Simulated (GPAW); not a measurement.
NbC (Niobocarbide):

```
Nb C
1.0
     0.00000    2.23455    2.23455
     2.23455    0.00000    2.23455
     2.23455    2.23455    0.00000
Nb C
1 1
Direct
  0.00000 0.00000 0.00000
  0.50000 0.50000 0.50000
```

| Property | Result |
| --- | --- |
| Program | GPAW 26.7.0 |
| Task | relaxation of cell and atoms |
| Functional | PBEsol |
| Dispersion | D4 |
| Potentials or basis | PAW data sets generated in the run's folder for this functional |
| Cutoff | 800 eV |
| Basis | pw |
| k mesh | 10 × 10 × 10 |
| Occupations | fermi-dirac, width 0.05 eV |
| Spin | no spin polarisation |

At the start: pressure -8.6 GPa; volume 11.16 Å³/atom.

Problem. Where does the relaxation end?

Solution. Over 3 steps the energy falls by 7.9 meV/atom and the volume is 10.85 Å³/atom (-2.8 %); space group Fm-3m (No. 225, to 0.05 Å).

Step by step:
```csv
step,energy change (eV),largest force (eV/Å),pressure (GPa),volume (Å³)
1,0.0000,0.0000,-8.59,22.32
2,-0.0115,0.0000,-4.74,22.03
3,-0.0159,0.0000,0.15,21.70
```

Final structure:
```yaml
crystal:
  lattice:
    - [0.00000, 2.21367, 2.21367]
    - [2.21367, 0.00000, 2.21367]
    - [2.21367, 2.21367, 0.00000]
  atoms:
    - { symbol: Nb, position: [0.00000, 0.00000, 0.00000] }
    - { symbol: C, position: [0.50000, 0.50000, 0.50000] }
```

Caveat: the real-space grid changes only in steps as the cell moves; pairwise dispersion overbinds metals, which lowers pressure and volume.

Cost: the PBEsol+D4 cell relaxation behind this (2 atoms in its input) needed 2.9 min on one thread of Intel Xeon Platinum 8259CL (Skylake/Cascade Lake). The host was shared with other jobs.
